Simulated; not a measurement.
**Gradients around a point defect in ZnS with Cd replacing Zn**

Defect: Cd replacing Zn, neutral cell, 32 atoms; a supercell of ZnS (wurtzite type, P6_3mc) built from a COD entry, with all atoms left at the host's positions.

Space group P3m1 (No. 156); a = 7.6220, c = 12.4680 Å, γ = 120.00°.

```csv
site,Wyckoff,site symmetry,x,y,z
Cd,1a,3m.,0.0000,0.0000,0.0000
Zn2,1a,3m.,0.0000,0.0000,0.5000
Zn3,3d,.m.,0.0000,0.5000,0.0000
Zn4,3d,.m.,0.0000,0.5000,0.5000
Zn9,3d,.m.,0.1667,0.8333,0.2500
Zn10,3d,.m.,0.1667,0.8333,0.7500
Zn15,1c,3m.,0.6667,0.3333,0.2500
Zn16,1c,3m.,0.6667,0.3333,0.7500
S17,1a,3m.,0.0000,0.0000,0.1925
S18,1a,3m.,0.0000,0.0000,0.6925
S19,3d,.m.,0.0000,0.5000,0.1925
S20,3d,.m.,0.0000,0.5000,0.6925
S25,3d,.m.,0.1667,0.8333,0.4425
S26,3d,.m.,0.1667,0.8333,0.9425
S31,1c,3m.,0.6667,0.3333,0.4425
S32,1c,3m.,0.6667,0.3333,0.9425
```

One atom of each set is listed.

All values are calculated (DFT, PBE, plane waves and PAW, scalar-relativistic, 420 eV cutoff, Γ-centred 3×3×2 k-points, Fermi–Dirac smearing 0.01 eV), not measured.

V_zz is the principal component of the electric field gradient with the largest magnitude, η = (V_xx − V_yy)/V_zz and C_Q = eQV_zz/h.

Moments used: Q(33S) = -69.40 mb; Q(67Zn) = 122.0 mb. A dash for C_Q marks nuclei without such a moment.

The last gradient column comes from a run on the pure host: its own cell of 4 atoms at the same lattice, PBE, 10×10×6 k-points, atoms as given. Small differences can come from the two k-meshes. The host run has forces up to 0.3 eV/Å, so its positions are off equilibrium and its gradients hang on them.

Task: What gradients do the nuclei at and around the defect feel?

Result: The run is not spin-polarised.

```csv
site,atoms alike,distance (Å),to the next image (Å),V_zz (10²¹ V/m²),η,C_Q (MHz),V_zz (η) in the pure host
Cd,1,0.00,7.62,4.39,0.00,–,Zn 1.82 (0.00)
S26,3,2.31,5.87,-1.18,0.58,1.98,-0.62 (0.00)
S17,1,2.40,7.99,-1.77,0.00,2.96,-0.62 (0.00)
Zn3,3,3.81,3.81,1.89,0.00,5.59,1.82 (0.00)
Zn9,3,3.82,6.60,1.79,0.05,5.27,1.82 (0.00)
Zn10,3,3.82,6.60,1.80,0.00,5.31,1.82 (0.00)
S31,1,7.06,7.06,-0.57,0.00,0.950,-0.62 (0.00)
Zn4,3,7.31,7.31,1.81,0.00,5.35,1.82 (0.00)
```

The nearest sites are listed, then the nearest (where missing) and the farthest of each element: 8 of 16 sites, with |V_zz| up to 1.88 on the others.

Against the pure host, among the host's own atoms, the gradient tensor moves most on S26 at 2.31 Å, by 1.38 along its most changed direction (V_zz from -0.62 to -1.18, now along another axis); on Zn4, the farthest listed (7.31 Å), it moves by 0.00. On S26 the largest value lies along another axis than in the host, so the two V_zz can't be compared directly.

The impurity has 4 S at 2.31–2.40 Å.

The defect repeats with the cell of 32 atoms, so it feels its images. Zn3, S31 and Zn4 lie about as near to a second image as to the first, so V_zz and η there (zeros too) aren't those beside a lone defect. Without spin–orbit coupling (the program notes it for Cd) the gradients can shift by some per cent, and by up to a factor of two, as the program warns. The neighbours have not yet relaxed around the defect (largest force 2.2 eV/Å), and relaxing can change the values around it severalfold.

Hardware: 1 thread of AMD EPYC 7R43 64-Core Processor (Zen 3) (x86_64; 32 cores open to the job, memory cap 3.0 GiB, no GPU), a shared host with a load of 0.6 a core. Wall time 2 min, CPU time 2 min, peak memory 1.4 GiB.
